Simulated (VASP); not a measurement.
The system is NdH2.

```
Nd H
1.0
     0.00000    2.72600    2.72600
     2.72600    0.00000    2.72600
     5.45200    5.45200    0.00000
Nd H
2 4
Direct
  0.00000 0.00000 0.00000
  0.00000 0.00000 0.50000
  0.25000 0.25000 0.12500
  0.25000 0.25000 0.62500
  0.75000 0.75000 0.37500
  0.75000 0.75000 0.87500
```

Base run:

```yaml
Program: VASP 6.6.1
Functional: PBE
Potentials_or_basis: VASP PAW PBE potentials, release 64 (Nd, H)
Cutoff: 520 eV
k_mesh: 6 × 6 × 3
Occupations: fermi-dirac, width 0.1 eV
Spin: collinear spin, typed start
Starting_moments: "[0.6, 0.6, 0.0, 0.0, 0.0, 0.0] μB"
```

Its results: band gap on the k mesh none (metal or under the smearing width); pressure 1.9 GPa; net moment 7.34 μB per cell; site moments Nd +3.13; H -0.01 μB.

The run is repeated on the same cell with these changes: further incar settings from ALGO = Normal; EDIFF = 1e-07; NBANDS = 29 to ALGO = Fast; EDIFF = 1e-06; NBANDS = 29. What comes out?

Band gap on the k mesh none (metal or under the smearing width); pressure 4.2 GPa; net moment -7.22 μB per cell; site moments Nd -3.15; H +0.01 μB.

Caveats: the magnetic or orbital state may not be the lowest; spin-orbit coupling is left out, which moves the levels of the heavy elements; without U or exact exchange the f levels are misplaced, which can close gaps and shift moments and volumes.

Cost: of two timed runs behind this (PBE single point; inputs of 6 atoms), the shorter took 2.8 min of wall time and the longer 12 min, on one MPI rank of Intel Xeon Platinum 8559C (Emerald Rapids). Launch command: `mpirun -np 1 vasp_std > vasp.out`. The hosts were shared with other jobs, which can slow a run.
